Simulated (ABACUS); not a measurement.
# TiAs (P6_3/mmc) in ABACUS: equation of state

How stiff is TiAs in PBEsol, and what volume does it want? The cell is scaled to several volumes.

All numbers are computed with ABACUS 3.10.1; they aren't measurements. Logs are shortened: lines on timing, memory, paths and dates and some standing lists are left out, and cuts for length are marked.

### Step 1. The crystal as given

Symmetry: P6_3/mmc, No. 194, hexagonal system. The conventional cell has a = 3.680 Å, b = 3.680 Å, c = 6.024 Å, α = 90.00°, β = 90.00°, γ = 120.00°. As (site symmetry -6m2) has 6 Ti at 2.60 Å as nearest neighbours. Ti (site symmetry -3m) has 6 As at 2.60 Å as nearest neighbours.

The cell is a database's computed one.

### Step 2. Equation of state, PBEsol, 16.60 Å³/atom (volume scaled by 0.94)

File INPUT:

```
INPUT_PARAMETERS
suffix              TiAs
calculation         scf
basis_type          pw
pseudo_dir          ./
symmetry            1
dft_functional      pbesol
ecutwfc             84
pseudo_rcut         7
nspin               1
nbands              33
ks_solver           dav
smearing_method     fd
smearing_sigma      0.00367493
scf_thr             1e-08
scf_nmax            100
mixing_type         broyden
mixing_beta         0.7
cal_force           1
cal_stress          1
kpar                4
```

File STRU:

```
ATOMIC_SPECIES
As 74.9216 As.upf
Ti 47.8670 Ti.upf

LATTICE_CONSTANT
1.8897261246

LATTICE_VECTORS
3.6050605546 0.0000000000 0.0000000000
-1.8025302773 3.1220740225 0.0000000000
0.0000000000 0.0000000000 5.9007005559

ATOMIC_POSITIONS
Direct

As
0.0
2
0.3333333333 0.6666666667 0.2500000000 1 1 1
0.6666666667 0.3333333333 0.7500000000 1 1 1

Ti
0.0
2
0.0000000000 0.0000000000 0.0000000000 1 1 1
0.0000000000 0.0000000000 0.5000000000 1 1 1
```

File KPT:

```
K_POINTS
0
Gamma
8 8 5 0 0 0
```

Potentials or basis: PseudoDojo NC SR 0.4.1 PBEsol standard, plane waves.

Command:

```
OMP_NUM_THREADS=1 mpirun -np 4 abacus > log
```

running log:

```text
ABACUS v3.10.1

               Atomic-orbital Based Ab-initio Computation at UStc

 ------------------------------------------------------------------------------------

 READING GENERAL INFORMATION
                           global_out_dir = OUT.TiAs/
                           global_in_card = INPUT
                               pseudo_dir = ./
                              orbital_dir =
                                    DSIZE = 4
                                    GSIZE = 1

 READING UNITCELL INFORMATION
                                    ntype = 2
                  lattice constant (Bohr) = 1.88973
              lattice constant (Angstrom) = 1

 READING ATOM TYPE 1
                               atom label = As
                      L=0, number of zeta = 1
                      L=1, number of zeta = 1
                      L=2, number of zeta = 1
             number of atom for this type = 2

 READING ATOM TYPE 2
                               atom label = Ti
                      L=0, number of zeta = 1
                      L=1, number of zeta = 1
                      L=2, number of zeta = 1
             number of atom for this type = 2

                        TOTAL ATOM NUMBER = 4
DIRECT COORDINATES
    atom                   x                   y                   z     mag                  vx                  vy                  vz
taud_As1            0.3333333333        0.6666666667        0.2500000000  0.0000        0.0000000000        0.0000000000        0.0000000000
taud_As2            0.6666666667        0.3333333333        0.7500000000  0.0000        0.0000000000        0.0000000000        0.0000000000
taud_Ti1            0.0000000000        0.0000000000        0.0000000000  0.0000        0.0000000000        0.0000000000        0.0000000000
taud_Ti2            0.0000000000        0.0000000000        0.5000000000  0.0000        0.0000000000        0.0000000000        0.0000000000

                          Volume (Bohr^3) = 448.184
                             Volume (A^3) = 66.4139

 Lattice vectors: (Cartesian coordinate: in unit of a_0)
             +3.60506                  +0                  +0
             -1.80253            +3.12207                  +0
                   +0                  +0             +5.9007
 Reciprocal vectors: (Cartesian coordinate: in unit of 2 pi/a_0)
            +0.277388            +0.16015                  -0
                   -0             +0.3203                  -0
                   +0                  -0           +0.169471
 The esolver type has been set to : ksdft_pw

                PAO radial cut off (Bohr) = 7

 Read in pseudopotential file is As.upf
                     pseudopotential type = NC
          exchange-correlation functional = PBESOL
                 nonlocal core correction = 1
                        valence electrons = 15
                                     lmax = 2
                           number of zeta = 3
                     number of projectors = 6
                           L of projector = 0
[... 5 lines left out ...]
                PAO radial cut off (Bohr) = 7

 Read in pseudopotential file is Ti.upf
                     pseudopotential type = NC
          exchange-correlation functional = PBESOL
                 nonlocal core correction = 1
                        valence electrons = 12
                                     lmax = 2
                           number of zeta = 4
                     number of projectors = 6
                           L of projector = 0
                           L of projector = 0
                           L of projector = 1
                           L of projector = 1
                           L of projector = 2
                           L of projector = 2
     initial pseudo atomic orbital number = 38

 SETUP THE ELECTRONS NUMBER
            electron number of element As = 15
      total electron number of element As = 30
            electron number of element Ti = 12
      total electron number of element Ti = 24
            AUTOSET number of electrons:  = 54
                           occupied bands = 27
                                   NBANDS = 33
                                   NLOCAL = 36

%%%%%%%%%%%%%%%%%%%%%%%%%%%%%%%%%%%%%%%%%%%%%%%%%%%%%%%%%%%%%%%%%%%%%%%%%%%%%%%%%%%%%%%%%%%%%%%%%%%%%%%%%%
 Warning: the number of valence electrons in pseudopotential > 5 for As: [Ar] 3d10 4s2 4p3
 Warning: the number of valence electrons in pseudopotential > 4 for Ti: [Ar] 3d2 4s2
 Pseudopotentials with additional electrons can yield (more) accurate outcomes, but may be less efficient.
 If you're confident that your chosen pseudopotential is appropriate, you can safely ignore this warning.
%%%%%%%%%%%%%%%%%%%%%%%%%%%%%%%%%%%%%%%%%%%%%%%%%%%%%%%%%%%%%%%%%%%%%%%%%%%%%%%%%%%%%%%%%%%%%%%%%%%%%%%%%%

 SETUP THE PLANE WAVE BASIS
 energy cutoff for charge/potential (unit:Ry) = 336
            fft grid for charge/potential = [ 40, 40, 72 ]
                        fft grid division = [ 1, 1, 1 ]
        big fft grid for charge/potential = [ 40, 40, 72 ]
[... 76 lines left out ...]
                     BRAVAIS LATTICE NAME = 04. Hexagonal cell
                                    ibrav = 4
                       right hand lattice = 1
(for k-lattice: )
                             BRAVAIS TYPE = 4
                     BRAVAIS LATTICE NAME = 04. Hexagonal cell
                                    ibrav = 4
                       right hand lattice = 1
                        ROTATION MATRICES = 24
                               nkstot_ibz = 30
K-POINTS REDUCTION ACCORDING TO SYMMETRY
     IBZ    DIRECT_X    DIRECT_Y    DIRECT_Z  WEIGHT  ibz2bz
       1  0.00000000  0.00000000  0.00000000  0.0031       0
       2 -0.12500000  0.12500000  0.00000000  0.0187       1
       3 -0.25000000  0.25000000  0.00000000  0.0187       2
       4 -0.37500000  0.37500000  0.00000000  0.0187       3
       5  0.50000000  0.50000000  0.00000000  0.0094       4
       6 -0.12500000  0.25000000  0.00000000  0.0187       9
[... 22 lines left out ...]
      29  0.50000000  0.25000000  0.40000000  0.0375     146
      30  0.37500000  0.37500000  0.40000000  0.0375     147

                               nkstot now = 30
[... K-POINTS DIRECT COORDINATES: 30 rows ...]

           k-point number in this process = 8
       minimum distributed K point number = 7
[... stars of the k points ...]

[... K-POINTS CARTESIAN COORDINATES: 8 rows ...]

[... K-POINTS DIRECT COORDINATES: 8 rows ...]

 SETUP PLANE WAVES FOR WAVE FUNCTIONS
     energy cutoff for wavefunc (unit:Ry) = 84
              fft grid for wave functions = [ 40, 40, 72 ]
                    number of plane waves = 7715
                         number of sticks = 313

 PARALLEL PW FOR WAVE FUNCTIONS
     PROC   COLUMNS(POT)             PW
        1            313           7715
 --------------- sum -------------------
        1            313           7715

 SETUP NONLOCAL PSEUDOPOTENTIALS IN PLANE WAVE BASIS
 As non-local projectors:
 projector 1 L=0
 projector 2 L=0
 projector 3 L=1
 projector 4 L=1
 projector 5 L=2
 projector 6 L=2
 Ti non-local projectors:
 projector 1 L=0
 projector 2 L=0
 projector 3 L=1
 projector 4 L=1
 projector 5 L=2
 projector 6 L=2
      TOTAL NUMBER OF NONLOCAL PROJECTORS = 72

 Init Non-Local PseudoPotential table :
 Init Non-Local-Pseudopotential done.

                                     npwx = 5854

 Make real space PAO into reciprocal space.
       max mesh points in Pseudopotential = 701
     dq(describe PAO in reciprocal space) = 0.01
                                    max q = 1104

 number of pseudo atomic orbitals for As is 3
WARNING: norm of atomic wavefunction # 2 of atomic type As is 0.99998, renormalized
WARNING: norm of atomic wavefunction # 3 of atomic type As is 0.998504, renormalized

 number of pseudo atomic orbitals for Ti is 4
WARNING: norm of atomic wavefunction # 3 of atomic type Ti is 0.999523, renormalized
WARNING: norm of atomic wavefunction # 4 of atomic type Ti is 0.990928, renormalized

 -------------------------------------------
 SELF-CONSISTENT
 -------------------------------------------
                                 init_chg = atomic

 PW ALGORITHM --------------- ION=   1  ELEC=   1--------------------------------

 Notice: Threshold on eigenvalues was too large.
 hsover_error=0.54 > DRHO=0.159911
 Origin diag ethr = 0.01
 New diag ethr = 0.000296132

 Density error is 0.157962512416
                          Error Threshold = 0.000296132167955
----------------------------------------------------------
     Energy           Rydberg                 eV
----------------------------------------------------------
 E_KohnSham     -661.1615886477      -8995.5649043402
 E_Harris       -663.9498030261      -9033.5005071322
 E_Fermi        1.0906287107         14.8387648683
----------------------------------------------------------
[... 75 lines left out ...]
 Density error is 6.20187072082e-09
                          Error Threshold = 2.54141920472e-10
----------------------------------------------------------
     Energy           Rydberg                 eV
----------------------------------------------------------
 E_KohnSham     -661.2171679769      -8996.3210999095
 E_KS(sigma->0) -661.2159273262      -8996.3042199908
 E_Harris       -661.2175307029      -8996.3260350493
 E_band         -47.4233693581       -645.2280416294
 E_one_elec     -259.0770318821      -3524.9238545249
 E_Hartree      157.4312650448       2141.9622479579
 E_xc           -129.0298199631      -1755.5407634124
 E_Ewald        -430.5390998751      -5857.7849700927
 E_entropy(-TS) -0.0024813014        -0.0337598375
 E_descf        0.0000000000         0.0000000000
 E_exx          0.0000000000         0.0000000000
 E_Fermi        1.0589574538         14.4078553118
----------------------------------------------------------

 charge density convergence is achieved
 final etot is -8996.3210999 eV
 EFERMI = 14.407855312 eV

 STATE ENERGY(eV) AND OCCUPATIONS    NSPIN == 1
 1/8 kpoint (Cartesian) = 0.0000 0.0000 0.0000 (5769 pws)
       1       -42.5518     0.00625000
       2       -42.5144     0.00625000
       3       -21.0587     0.00625000
       4       -21.0587     0.00625000
       5       -21.0497     0.00625000
       6       -21.0497     0.00625000
[... 200 lines left out ...]
      32        16.1487    2.83701e-17
      33        17.6709    1.70278e-30

[... levels at 2 further k points ...]

------------------------------------------------------------------------------------------
 TOTAL-FORCE (eV/Angstrom)
------------------------------------------------------------------------------------------
                       As1         0.0000000000         0.0000000000         0.0000000000
                       As2         0.0000000000         0.0000000000         0.0000000000
                       Ti1         0.0000000000         0.0000000000         0.0000000000
                       Ti2         0.0000000000         0.0000000000         0.0000000000
------------------------------------------------------------------------------------------

----------------------------------------------------------------
 TOTAL-STRESS (KBAR)
----------------------------------------------------------------
        34.2285455904        -0.0000000000         0.0000000000
         0.0000000000        34.2285455896        -0.0000000000
         0.0000000000         0.0000000000        69.0220171922
----------------------------------------------------------------
 TOTAL-PRESSURE: 45.826369 KBAR

 --------------------------------------------
 !FINAL_ETOT_IS -8996.3210999095081206 eV
 --------------------------------------------
```

It took 21 s on 4 MPI ranks of Intel Xeon 6975P-C (Granite Rapids), shared host; peak memory 0.64 GiB.

Results:

```yaml
Free_energy: -8996.3211 eV
Pressure: 4.6 GPa
Band_gap_on_the_k_mesh: none (metal or under the smearing width)
```

Caveat: there are fewer bands than atomic start orbitals, so a level may be missed at k points of high symmetry.

### Step 3. Equation of state, PBEsol, 16.96 Å³/atom (volume scaled by 0.96)

INPUT is that of step 2.

STRU, as its differences from that of step 2:

```diff
@@ -8,5 +8,5 @@
 LATTICE_VECTORS
-3.6050605546 0.0000000000 0.0000000000
--1.8025302773 3.1220740225 0.0000000000
-0.0000000000 0.0000000000 5.9007005559
+3.6304491415 0.0000000000 0.0000000000
+-1.8152245707 3.1440611837 0.0000000000
+0.0000000000 0.0000000000 5.9422561543
```

KPT is that of step 2.

Potentials or basis: PseudoDojo NC SR 0.4.1 PBEsol standard, plane waves.

Command:

```
OMP_NUM_THREADS=1 mpirun -np 4 abacus > log
```

Run time: 23 s. Hardware: 4 MPI ranks of Intel Xeon 6975P-C (Granite Rapids), shared host; peak memory 0.64 GiB.

The run converged. Its results:

- Free energy: -8996.3483 eV
- Pressure: 1.6 GPa
- Band gap on the k mesh: none (metal or under the smearing width)

Caveat: there are fewer bands than atomic start orbitals, so a level may be missed at k points of high symmetry.

### Step 4. Equation of state, PBEsol, 17.31 Å³/atom (volume scaled by 0.98)

INPUT is that of step 3.

STRU, as its differences from that of step 3:

```diff
@@ -8,5 +8,5 @@
 LATTICE_VECTORS
-3.6304491415 0.0000000000 0.0000000000
--1.8152245707 3.1440611837 0.0000000000
-0.0000000000 0.0000000000 5.9422561543
+3.6554875130 0.0000000000 0.0000000000
+-1.8277437565 3.1657450495 0.0000000000
+0.0000000000 0.0000000000 5.9832385263
```

KPT is that of step 3.

Command:

```
OMP_NUM_THREADS=1 mpirun -np 4 abacus > log
```

Run time: 23 s. Hardware: 4 MPI ranks of Intel Xeon 6975P-C (Granite Rapids), shared host; peak memory 0.68 GiB.

Results (log left out):

| Item | Value |
| --- | --- |
| Free energy | -8996.3504 eV |
| Pressure | -1.1 GPa |
| Band gap on the k mesh | none (metal or under the smearing width) |

Caveat: there are fewer bands than atomic start orbitals, so a level may be missed at k points of high symmetry.

### Step 5. Equation of state, PBEsol, 17.66 Å³/atom

INPUT is that of step 4.

STRU, as its differences from that of step 4:

```diff
@@ -8,5 +8,5 @@
 LATTICE_VECTORS
-3.6554875130 0.0000000000 0.0000000000
--1.8277437565 3.1657450495 0.0000000000
-0.0000000000 0.0000000000 5.9832385263
+3.6801875022 0.0000000000 0.0000000000
+-1.8400937511 3.1871358676 0.0000000000
+0.0000000000 0.0000000000 6.0236670400
```

KPT is that of step 4.

Command:

```
OMP_NUM_THREADS=1 mpirun -np 4 abacus > log
```

Run time: 24 s. Hardware: 4 MPI ranks of Intel Xeon 6975P-C (Granite Rapids), shared host; peak memory 0.68 GiB.

The run converged. Its results:

```
Free energy            : -8996.3300 eV
Pressure               : -3.5 GPa
Band gap on the k mesh : none (metal or under the smearing width)
```

Caveat: there are fewer bands than atomic start orbitals, so a level may be missed at k points of high symmetry.

### Step 6. Equation of state, PBEsol, 18.02 Å³/atom (volume scaled by 1.02)

INPUT is that of step 5.

STRU, as its differences from that of step 5:

```diff
@@ -8,5 +8,5 @@
 LATTICE_VECTORS
-3.6801875022 0.0000000000 0.0000000000
--1.8400937511 3.1871358676 0.0000000000
-0.0000000000 0.0000000000 6.0236670400
+3.7045603152 0.0000000000 0.0000000000
+-1.8522801576 3.2082433428 0.0000000000
+0.0000000000 0.0000000000 6.0635600373
```

KPT is that of step 5.

Potentials or basis: PseudoDojo NC SR 0.4.1 PBEsol standard, plane waves.

Command:

```
OMP_NUM_THREADS=1 mpirun -np 4 abacus > log
```

Run time: 24 s. Hardware: 4 MPI ranks of Intel Xeon 6975P-C (Granite Rapids), shared host; peak memory 0.68 GiB.

The run converged. Its results:

| Item | Value |
| --- | --- |
| Free energy | -8996.2894 eV |
| Pressure | -5.7 GPa |
| Band gap on the k mesh | none (metal or under the smearing width) |

Caveat: there are fewer bands than atomic start orbitals, so a level may be missed at k points of high symmetry.

### Step 7. Equation of state, PBEsol, 18.37 Å³/atom (volume scaled by 1.04)

INPUT is that of step 6.

STRU, as its differences from that of step 6:

```diff
@@ -8,5 +8,5 @@
 LATTICE_VECTORS
-3.7045603152 0.0000000000 0.0000000000
--1.8522801576 3.2082433428 0.0000000000
-0.0000000000 0.0000000000 6.0635600373
+3.7286165757 0.0000000000 0.0000000000
+-1.8643082878 3.2290766755 0.0000000000
+0.0000000000 0.0000000000 6.1029349071
```

KPT is that of step 6.

Command:

```
OMP_NUM_THREADS=1 mpirun -np 4 abacus > log
```

Wall time 24 s (4 MPI ranks of Intel Xeon 6975P-C (Granite Rapids), shared host); peak memory 0.64 GiB.

It converged, with:

```yaml
Free_energy: -8996.2307 eV
Pressure: -7.6 GPa
Band_gap_on_the_k_mesh: none (metal or under the smearing width)
```

Caveat: there are fewer bands than atomic start orbitals, so a level may be missed at k points of high symmetry.

(Continued in part 2 of 2.)
